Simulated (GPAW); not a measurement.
# HoSe (Fm-3m) in GPAW: convergence with smearing width (eV)

Aim: find how far smearing width (eV) must go before the results for HoSe settle, at PBE. This setting moves, with any that are tied to it; all else stays.

Program: GPAW 26.7.0. These are calculated values, not measurements. Logs are shortened: lines on timing, memory, paths and dates and some standing lists are left out, and cuts for length are marked. The log counts tension as positive stress, the text compression.

## (1) The crystal as given

It takes space group Fm-3m (No. 225, cubic). The conventional cell has a = 5.680 Å, b = 5.680 Å, c = 5.680 Å, α = 90.00°, β = 90.00°, γ = 90.00°. Ho (site symmetry m-3m) is surrounded by 6 Se at 2.84 Å. Around Se (site symmetry m-3m) lie 6 Ho at 2.84 Å.

## (2) With smearing width (eV) 0.5

run.py

```python
from ase import Atoms
from ase.dft.bandgap import bandgap
from ase.io import write
from ase.units import GPa
from gpaw import GPAW, PW

atoms = Atoms(['Ho', 'Se'],
              cell=[[0.0, 2.84, 2.84],
                    [2.84, 0.0, 2.84],
                    [2.84, 2.84, 0.0]],
              scaled_positions=[[0.0, 0.0, 0.0],
                                [0.5, 0.5, 0.5]],
              pbc=True)
atoms.set_initial_magnetic_moments([4.0, 0.0])

calc = GPAW(mode=PW(800),
            xc='PBE',
            kpts={'size': (6, 6, 6), 'gamma': True},
            occupations={'name': 'marzari-vanderbilt', 'width': 0.5},
            nbands=27,
            convergence={'density': 1e-05, 'energy': 1e-05},
            maxiter=100,
            txt='gpaw.txt')
atoms.calc = calc
energy = atoms.get_potential_energy()
forces = atoms.get_forces()
stress = atoms.get_stress()
calc.write('gs.gpw')
write('result.traj', atoms)
print(f'Energy: {energy:.6f} eV')
print('Forces (eV/A):')
print(forces.round(4))
print('Stress (GPa):', (stress / GPa).round(3))
print('Moments:', calc.get_magnetic_moments().round(3))
print('Fermi level:', round(calc.get_fermi_level(), 4), 'eV')
print(f'Gap: {bandgap(calc)[0]:.4f} eV, direct: {bandgap(calc, direct=True)[0]:.4f} eV')
```

Potentials or basis: GPAW PAW data sets (gpaw-data 1.2.1), pw.

On the command line:

```sh
$ OMP_NUM_THREADS=1 python run.py
```

gpaw.txt:

```text
__  _  _
 | _ |_)|_||  |
 |__||  | ||/\| - 26.7.0

Input parameters:
  mode=PW(ecut=800.0),
  convergence={'density': 1e-05, 'energy': 1e-05},
  kpts=MonkhorstPack(size=(6, 6, 6), gamma=True),
  maxiter=100,
  nbands=27,
  occupations=Occupations(name='marzari-vanderbilt', width=0.5),
  xc=XC(name='PBE')

Diagonalizing LCAO Hamiltonian
Converting LCAO to pw mode

                Se

       Ho

Atoms  # Å, Bohr magnetons
|   | symbol |        x |        y |        z |    initial magnetic moments |
|---|--------|----------|----------|----------|-----------------------------|
| 0 |     Ho | 0.000000 | 0.000000 | 0.000000 | ( 0.0000,  0.0000,  4.0000) |
| 1 |     Se | 2.840000 | 2.840000 | 2.840000 | ( 0.0000,  0.0000,  0.0000) |

Unit cell  # Å
| periodic |        x |        y |        z |  lengths |    angles |
|----------|----------|----------|----------|----------|-----------|
|      yes | 0.000000 | 2.840000 | 2.840000 | 4.016367 | 60.000000 |
|      yes | 2.840000 | 0.000000 | 2.840000 | 4.016367 | 60.000000 |
|      yes | 2.840000 | 2.840000 | 0.000000 | 4.016367 | 60.000000 |

Number of symmetries: 48
Symmetry operations  # r_c * U_cc + t_c -> r_c
|    | kind |            matrix            |
|----|------|------------------------------|
|  0 |  σ   |  1, 0, 0,  1, 0,-1,  1,-1, 0 |
|  1 |  C2  |  1, 0, 0,  1,-1, 0,  1, 0,-1 |
|  2 |  E   |  1, 0, 0,  0, 1, 0,  0, 0, 1 |
|  3 |  σ   |  1, 0, 0,  0, 0, 1,  0, 1, 0 |
|  4 |  C4  |  1, 0,-1,  1, 0, 0,  1,-1, 0 |
|  5 |  S6  |  1, 0,-1,  1,-1, 0,  1, 0, 0 |
|  6 |  σ   |  1, 0,-1,  0, 1,-1,  0, 0,-1 |
|  7 |  C3  |  1, 0,-1,  0, 0,-1,  0, 1,-1 |
|  8 |  S6  |  1,-1, 0,  1, 0, 0,  1, 0,-1 |
|  9 |  C4  |  1,-1, 0,  1, 0,-1,  1, 0, 0 |
| 10 |  C3  |  1,-1, 0,  0,-1, 1,  0,-1, 0 |
| 11 |  σ   |  1,-1, 0,  0,-1, 0,  0,-1, 1 |
| 12 |  σ   |  0, 1, 0,  1, 0, 0,  0, 0, 1 |
| 13 |  C4  |  0, 1, 0,  0, 1,-1, -1, 1, 0 |
| 14 |  C3  |  0, 1, 0,  0, 0, 1,  1, 0, 0 |
| 15 |  S6  |  0, 1, 0, -1, 1, 0,  0, 1,-1 |
| 16 |  C2  |  0, 1,-1,  1, 0,-1,  0, 0,-1 |
| 17 |  σ   |  0, 1,-1,  0, 1, 0, -1, 1, 0 |
| 18 |  S4  |  0, 1,-1,  0, 0,-1,  1, 0,-1 |
| 19 |  C4  |  0, 1,-1, -1, 1, 0,  0, 1, 0 |
| 20 |  C3  |  0, 0, 1,  1, 0, 0,  0, 1, 0 |
| 21 |  σ   |  0, 0, 1,  0, 1, 0,  1, 0, 0 |
| 22 |  S6  |  0, 0, 1,  0,-1, 1, -1, 0, 1 |
| 23 |  C4  |  0, 0, 1, -1, 0, 1,  0,-1, 1 |
| 24 |  S4  |  0, 0,-1,  1, 0,-1,  0, 1,-1 |
| 25 |  C3  |  0, 0,-1,  0, 1,-1,  1, 0,-1 |
| 26 |  C2  |  0, 0,-1,  0,-1, 0, -1, 0, 0 |
| 27 |  S6  |  0, 0,-1, -1, 0, 0,  0,-1, 0 |
| 28 |  S4  |  0,-1, 1,  1,-1, 0,  0,-1, 0 |
| 29 |  C4  |  0,-1, 1,  0, 0, 1, -1, 0, 1 |
| 30 |  C2  |  0,-1, 1,  0,-1, 0,  1,-1, 0 |
| 31 |  σ   |  0,-1, 1, -1, 0, 1,  0, 0, 1 |
| 32 |  C3  |  0,-1, 0,  1,-1, 0,  0,-1, 1 |
| 33 |  S6  |  0,-1, 0,  0, 0,-1, -1, 0, 0 |
| 34 |  S4  |  0,-1, 0,  0,-1, 1,  1,-1, 0 |
| 35 |  C2  |  0,-1, 0, -1, 0, 0,  0, 0,-1 |
| 36 |  C2  | -1, 1, 0,  0, 1, 0,  0, 1,-1 |
| 37 |  S6  | -1, 1, 0,  0, 1,-1,  0, 1, 0 |
| 38 |  S4  | -1, 1, 0, -1, 0, 1, -1, 0, 0 |
| 39 |  C3  | -1, 1, 0, -1, 0, 0, -1, 0, 1 |
| 40 |  S6  | -1, 0, 1,  0, 0, 1,  0,-1, 1 |
[... 106 lines left out ...]
Reference energy: -409410.491643  # eV

eigensolver:
  PPCG
  Converge bands: occupied
  niter=2

density mixing:
  MSR1-Mixer
  Pratt-step length: 0.05
  Maximum mixing coefficient: 0.75
  Old densities: 10
  SVD Regularization: 0.005
  Good broyden scale: 1.0
  Trust region scale: 1.0
  Backstep threshold: 4.0
  History deletion threshold: 6.0
  Fourier metric: weight=20.0, sigma=0.015

occupation numbers:
  Marzari-Vanderbilt:
    width: 0.5000  # eV

poisson solver:
  ecut: 6400.0  # eV

xc functional:
  name: PBE with 2 nearest neighbor stencil

convergence criteria:
- Maximum integral of absolute [dens]ity change: 1e-05 electrons / valence electron
- Maximum [total energy] change in last 3 cyles: 1e-05 eV / valence electron
- Maximum integral of absolute [eigenst]ate change: 4e-08 eV^2 / valence electron
maximum number of iterations: 100

SCF iterations
|iter     | |      energy | eigst |  dens |  magmom |
|---------|-|-------------|-------|-------|---------|
|iter:   1| |  -20.794149 | -0.13 |       |  +3.8298|
|iter:   2| |  -11.738785 | -0.90 | -0.39 |  +3.6579|
|iter:   3| |  -11.425511 | -2.15 | -1.11 |  +3.6223|
|iter:   4| |  -11.614315 | -1.52 | -1.23 |  +3.5030|
|iter:   5| |  -11.341510 | -2.31 | -1.09 |  +3.5218|
|iter:   6| |  -11.338959 | -3.60 | -1.35 |  +3.4593|
|iter:   7| |  -11.320158 | -2.70 | -1.51 |  +3.4010|
|iter:   8| |  -11.323475 | -4.13 | -2.05 |  +3.3547|
|iter:   9| |  -11.323576 | -4.99 | -2.46 |  +3.3450|
|iter:  10| |  -11.322940 | -4.18 | -2.40 |  +3.3350|
|iter:  11| |  -11.322986 | -6.07 | -3.06 |  +3.3311|
|iter:  12| |  -11.323020c| -5.90 | -3.17 |  +3.3246|
|iter:  13| |  -11.323022c| -7.33 | -3.98 |  +3.3236|
|iter:  14| |  -11.323022c| -8.43c| -4.23 |  +3.3232|
|iter:  15| |  -11.323022c| -7.54c| -4.73 |  +3.3231|
|iter:  16| |  -11.323022c| -9.07c| -5.50c|  +3.3231|

Converged in 16 steps
Energy contributions relative to reference atoms: (reference = -409410.491643)

Energy contributions:
  Kinetic:         -27.028229
  Coulomb:          24.951883
  Zero:              0.726923
  External:          0.000000
  Xc:               -9.469932
  Entropy:          -0.503666
  Spinorbit:         0.000000
  ----------------------------
  Free energy:     -11.323022
  Extrapolated:    -11.323022

dipole moment: (-28.820002, -28.820002, -28.820002)  # |e|*Ang

Total magnetic moment: (0.000000, 0.000000, 3.323077)

Local magnetic moments
|        x |        y |         z |
|----------|----------|-----------|
| 0.000000 | 0.000000 |  3.378948 |  # Ho   0
| 0.000000 | 0.000000 | -0.000312 |  # Se   1

Fermi level: 10.178
Eigenvalues  # (at kpt = [0.000, 0.000, 0.000])
| band index |      eig [eV] | occ [0-1] |      eig [eV] | occ [0-1] |
|------------|---------------|-----------|---------------|-----------|
|          0 |       -38.044 |     1.000 |       -36.577 |     1.000 |
|        ... |               |           |               |           |
|          6 |         6.767 |     1.000 |         7.404 |     1.000 |
|          7 |         6.767 |     1.000 |         7.404 |     1.000 |
|          8 |         7.460 |     1.000 |         9.979 |     0.694 |
|          9 |         7.548 |     1.000 |        10.163 |     0.422 |
|         10 |         7.548 |     1.000 |        10.163 |     0.422 |
|         11 |         7.548 |     1.000 |        10.163 |     0.422 |
|         12 |         8.526 |     1.000 |        10.535 |     0.075 |
|         13 |         8.526 |     1.000 |        10.535 |     0.075 |
|         14 |         8.526 |     1.000 |        10.535 |     0.075 |
|         15 |        10.953 |     0.003 |        11.083 |     0.001 |
|         16 |        10.953 |     0.003 |        11.083 |     0.001 |
|         17 |        10.953 |     0.003 |        11.083 |     0.001 |
|         18 |        11.480 |     0.000 |        11.470 |     0.000 |
|         19 |        11.918 |     0.000 |        12.152 |     0.000 |
|         20 |        11.918 |     0.000 |        12.152 |     0.000 |
|        ... |               |           |               |           |
|         26 |        25.374 |     0.000 |        25.559 |     0.000 |

No gap
No difference between direct/indirect transitions

Forces  # eV/Ang
|        x |        y |        z |
|----------|----------|----------|
|  0.00000 | -0.00000 |  0.00000 |  # Ho   0
| -0.00000 | -0.00000 | -0.00000 |  # Se   1

Stress tensor  # eV/Ang^3
|         x |         y |         z |
|-----------|-----------|-----------|
| -0.042123 |  0.000000 |  0.000000 |
|  0.000000 | -0.042123 | -0.000000 |
|  0.000000 | -0.000000 | -0.042123 |

# Writing to gs.gpw (mode='')
```

Run time: 73 s. Hardware: 1 thread of Arm Neoverse V1, shared host; peak memory 0.23 GiB.

Results:

```
Free energy            : -11.3230 eV
Pressure               : 6.7 GPa
Band gap on the k mesh : none (metal or under the smearing width)
Net moment             : 3.32 μB per cell
Site moments           : Ho +3.38; Se -0.00 μB
```

## (3) With smearing width (eV) 0.3

Changes to run.py since step 2:

```diff
@@ -18,3 +18,3 @@
             kpts={'size': (6, 6, 6), 'gamma': True},
-            occupations={'name': 'marzari-vanderbilt', 'width': 0.5},
+            occupations={'name': 'marzari-vanderbilt', 'width': 0.3},
             nbands=27,
```

Potentials or basis: GPAW PAW data sets (gpaw-data 1.2.1), pw.

On the command line:

```sh
$ OMP_NUM_THREADS=1 python run.py
```

It took 75 s on 1 thread of Arm Neoverse V1, shared host; peak memory 0.23 GiB.

What came out:

```yaml
Free_energy: -11.1340 eV
Pressure: 6.4 GPa
Band_gap_on_the_k_mesh: none (metal or under the smearing width)
Net_moment: 3.31 μB per cell
Site_moments: Ho +3.38; Se +0.00 μB
```

## (4) With smearing width (eV) 0.2

Changes to run.py since step 3:

```diff
@@ -18,3 +18,3 @@
             kpts={'size': (6, 6, 6), 'gamma': True},
-            occupations={'name': 'marzari-vanderbilt', 'width': 0.3},
+            occupations={'name': 'marzari-vanderbilt', 'width': 0.2},
             nbands=27,
```

On the command line:

```sh
$ OMP_NUM_THREADS=1 python run.py
```

Run time: 74 s. Hardware: 1 thread of Arm Neoverse V1, shared host; peak memory 0.23 GiB.

Results (log left out):

| Quantity | Value |
| --- | --- |
| Free energy | -11.0542 eV |
| Pressure | 6.1 GPa |
| Band gap on the k mesh | none (metal or under the smearing width) |
| Net moment | 3.32 μB per cell |
| Site moments | Ho +3.39; Se +0.00 μB |

## (5) With smearing width (eV) 0.15

Changes to run.py since step 4:

```diff
@@ -18,3 +18,3 @@
             kpts={'size': (6, 6, 6), 'gamma': True},
-            occupations={'name': 'marzari-vanderbilt', 'width': 0.2},
+            occupations={'name': 'marzari-vanderbilt', 'width': 0.15},
             nbands=27,
```

On the command line:

```sh
$ OMP_NUM_THREADS=1 python run.py
```

It took 80 s on 1 thread of Arm Neoverse V1, shared host; peak memory 0.23 GiB.

Results (log left out):

```yaml
Free_energy: -11.0210 eV
Pressure: 6.0 GPa
Band_gap_on_the_k_mesh: none (metal or under the smearing width)
Net_moment: 3.33 μB per cell
Site_moments: Ho +3.39; Se +0.00 μB
```

## (6) With smearing width (eV) 0.1

Changes to run.py since step 5:

```diff
@@ -18,3 +18,3 @@
             kpts={'size': (6, 6, 6), 'gamma': True},
-            occupations={'name': 'marzari-vanderbilt', 'width': 0.15},
+            occupations={'name': 'marzari-vanderbilt', 'width': 0.1},
             nbands=27,
```

Potentials or basis: GPAW PAW data sets (gpaw-data 1.2.1), pw.

On the command line:

```sh
$ OMP_NUM_THREADS=1 python run.py
```

Wall time 84 s (1 thread of Arm Neoverse V1, shared host); peak memory 0.23 GiB.

The run converged. Its results:

| Item | Value |
| --- | --- |
| Free energy | -10.9938 eV |
| Pressure | 5.9 GPa |
| Band gap on the k mesh | none (metal or under the smearing width) |
| Net moment | 3.31 μB per cell |
| Site moments | Ho +3.38; Se +0.00 μB |

## (7) With smearing width (eV) 0.05

Changes to run.py since step 6:

```diff
@@ -18,3 +18,3 @@
             kpts={'size': (6, 6, 6), 'gamma': True},
-            occupations={'name': 'marzari-vanderbilt', 'width': 0.1},
+            occupations={'name': 'marzari-vanderbilt', 'width': 0.05},
             nbands=27,
```

On the command line:

```sh
$ OMP_NUM_THREADS=1 python run.py
```

Wall time 82 s (1 thread of Arm Neoverse V1, shared host); peak memory 0.23 GiB.

The run converged. Its results:

| Item | Value |
| --- | --- |
| Free energy | -10.9753 eV |
| Pressure | 5.8 GPa |
| Band gap on the k mesh | none (metal or under the smearing width) |
| Net moment | 3.31 μB per cell |
| Site moments | Ho +3.38; Se +0.01 μB |

## (8) With smearing width (eV) 0.025

Changes to run.py since step 7:

```diff
@@ -18,3 +18,3 @@
             kpts={'size': (6, 6, 6), 'gamma': True},
-            occupations={'name': 'marzari-vanderbilt', 'width': 0.05},
+            occupations={'name': 'marzari-vanderbilt', 'width': 0.025},
             nbands=27,
```

On the command line:

```sh
$ OMP_NUM_THREADS=1 python run.py
```

Run time: 81 s. Hardware: 1 thread of Arm Neoverse V1, shared host; peak memory 0.23 GiB.

It converged, with:

```yaml
Free_energy: -10.9715 eV
Pressure: 5.8 GPa
Band_gap_on_the_k_mesh: none (metal or under the smearing width)
Net_moment: 3.31 μB per cell
Site_moments: Ho +3.38; Se +0.01 μB
```

## (9) With smearing width (eV) 0.01

Changes to run.py since step 8:

```diff
@@ -18,3 +18,3 @@
             kpts={'size': (6, 6, 6), 'gamma': True},
-            occupations={'name': 'marzari-vanderbilt', 'width': 0.025},
+            occupations={'name': 'marzari-vanderbilt', 'width': 0.01},
             nbands=27,
```

Potentials or basis: GPAW PAW data sets (gpaw-data 1.2.1), pw.

On the command line:

```sh
$ OMP_NUM_THREADS=1 python run.py
```

It took 81 s on 1 thread of Arm Neoverse V1, shared host; peak memory 0.23 GiB.

It converged, with:

```
Free energy            : -10.9711 eV
Pressure               : 5.7 GPa
Band gap on the k mesh : none (metal or under the smearing width)
Net moment             : 3.31 μB per cell
Site moments           : Ho +3.38; Se +0.01 μB
```

## (10) Result

```
smearing width (eV)  energy less the tightest run, at zero smearing (meV/atom)  pressure (GPa)  largest site moment (μB)  SCF cycles  CPU time (s)  peak memory (GiB)
                0.5                                                    -175.95            6.75                      3.38          16            73               0.23
                0.3                                                     -81.43            6.37                      3.38          16            75               0.23
                0.2                                                     -41.53            6.10                      3.39          16            74               0.23
               0.15                                                     -24.93            5.97                      3.39          17            80               0.23
                0.1                                                     -11.34            5.88                      3.38          18            84               0.23
               0.05                                                      -2.09            5.78                      3.38          18            82               0.23
              0.025                                                      -0.19            5.75                      3.38          18            81               0.23
               0.01                                                       0.00            5.75                      3.38          18            81               0.23
```

Against the tightest run, the energy stays within 1 meV/atom from 0.025 on; the pressure stays within 0.1 GPa from 0.05 on; the largest site moment stays within 0.02 μB from 0.5 on. Narrower smearing needs a denser k mesh, so at a fixed mesh the narrowest width isn't the most accurate. The tightest run that finished is the yardstick and may itself not be fully converged.

Caveats: one-centre terms of the f shell are cut off; the magnetic or orbital state may not be the lowest; this smearing can pin the Fermi level at a band edge; spin-orbit coupling is left out, which moves the levels of the heavy elements; without U or exact exchange the f levels are misplaced, which can close gaps and shift moments and volumes.
